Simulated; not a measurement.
The system is ZrS2.

```
Zr S
1.0
     3.69138    0.00000    0.00000
    -1.84569    3.19683    0.00000
     0.00000    0.00000    6.04108
Zr S
1 2
Direct
  0.00000 0.00000 0.00000
  0.33333 0.66667 0.23791
  0.66667 0.33333 0.76209
```

The cell is a database's computed one.

Base run:

* Program: an electronic-structure code
* Functional: PBE
* Potentials or basis: all-electron LAPW, scalar-relativistic
* Cutoff: 201 eV (chosen from the basis error)
* Basis error allowed: 0.002 eV/atom
* k mesh: 8 × 8 × 5
* Occupations: fermi-dirac, width 0.05 eV
* Spin: no spin polarisation

Its results: band gap on the k mesh 1.05 eV, indirect (least direct gap 1.64 eV); pressure 0.5 GPa; largest force 0.046 eV/Å.

Task: After a change of settings the same cell gave: band gap on the k mesh 0.94 eV, indirect (least direct gap 1.53 eV); pressure -4.5 GPa; largest force 0.297 eV/Å. Which change was it?
A. functional from PBE to r2SCAN
B. functional from PBE to PBEsol
C. functional from PBE to LDA

Result: C.

LDA binds more tightly than PBE, so the same cell stands under less pressure.

Caveats: this functional lacks dispersion, which binds the layers, so the pressure and a relaxed spacing across them are unreliable (some runs).

Wall time of the runs with 3 atoms in the input: LDA band structure, 13 s; PBEsol band structure, 13 s; PBE band structure, 14 s; r2SCAN band structure, 14 s. They ran on 2 threads of Arm Neoverse V1 or Arm Neoverse V2. The times give a sense of scale, and aren't a controlled comparison. The hosts were shared, and the program was a development build.
